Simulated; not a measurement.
**NaAg2: one input, then a changed one**

The cell is COD entry 1509675, as deposited and not checked against the literature; nothing was relaxed.

First run: DFT, PBE, PAW with the program's default frozen-core files, scalar-relativistic.

Command: `dft run input.yaml --threads 2 --pin off --max-ram 6144MiB --backend cpu --events-out ev --progress --plain --runs-dir out` The run took 16 s on 2 threads of Intel(R) Xeon(R) Platinum 8488C (Sapphire Rapids), with other jobs on the host, peak memory 0.69 GiB.

```yaml
crystal:
  lattice:
    - [0.0, 3.9615, 3.9615]
    - [3.9615, 0.0, 3.9615]
    - [3.9615, 3.9615, 0.0]
  atoms:
    - { symbol: Na, position: [0.5, 0.5, 0.5] }
    - { symbol: Na, position: [0.75, 0.75, 0.75] }
    - { symbol: Ag, position: [0.125, 0.125, 0.125] }
    - { symbol: Ag, position: [0.625, 0.125, 0.125] }
    - { symbol: Ag, position: [0.125, 0.125, 0.625] }
    - { symbol: Ag, position: [0.125, 0.625, 0.125] }
kpoints:
  mp_grid: { grid: [7, 7, 7] }
  band_path:
    path:
      - [0.0, 0.0, 0.0]
      - [0.5, 0.0, 0.5]
      - [0.625, 0.25, 0.625]
      - [0.375, 0.375, 0.75]
      - [0.0, 0.0, 0.0]
      - [0.5, 0.5, 0.5]
      - [0.5, 0.25, 0.75]
      - [0.5, 0.0, 0.5]
    npoints: 14
scf:
  occupations: { method: fermi_dirac, width: 0.03 }
hamiltonian:
  xc: pbe
  pseudopotentials: { kind: paw }
output:
  forces: true
  stress: true
  eigenvalues: true
  efg: { contact_densities: true }
  populations: true
  bader: true
  dos: { projected: true, de: 0.2, e_range: [-14, 8] }
  write_density: true
  write_potential: true
  elf: true
  volumetric_format: npy
```

Result: converged; pressure 1.87 GPa; no gap on the k mesh; 6 SCF iterations.

The input is then changed:

```diff
@@ -26,7 +26,9 @@
 scf:
   occupations: { method: fermi_dirac, width: 0.03 }
+  convergence: { dr2_threshold: 1.0e-11 }
 hamiltonian:
   xc: pbe
   pseudopotentials: { kind: paw }
+  hubbard: { sites: [{ species: Ag, l: d, u_eff: 8.0 }], double_counting: fll }
 output:
   forces: true
@@ -35,6 +37,4 @@
   efg: { contact_densities: true }
   populations: true
-  bader: true
-  dos: { projected: true, de: 0.2, e_range: [-14, 8] }
   write_density: true
   write_potential: true
```

Problem. Predict the outcome of the changed run.

Solution. It converged; pressure 3.65 GPa; no gap on the k mesh; 11 SCF iterations.
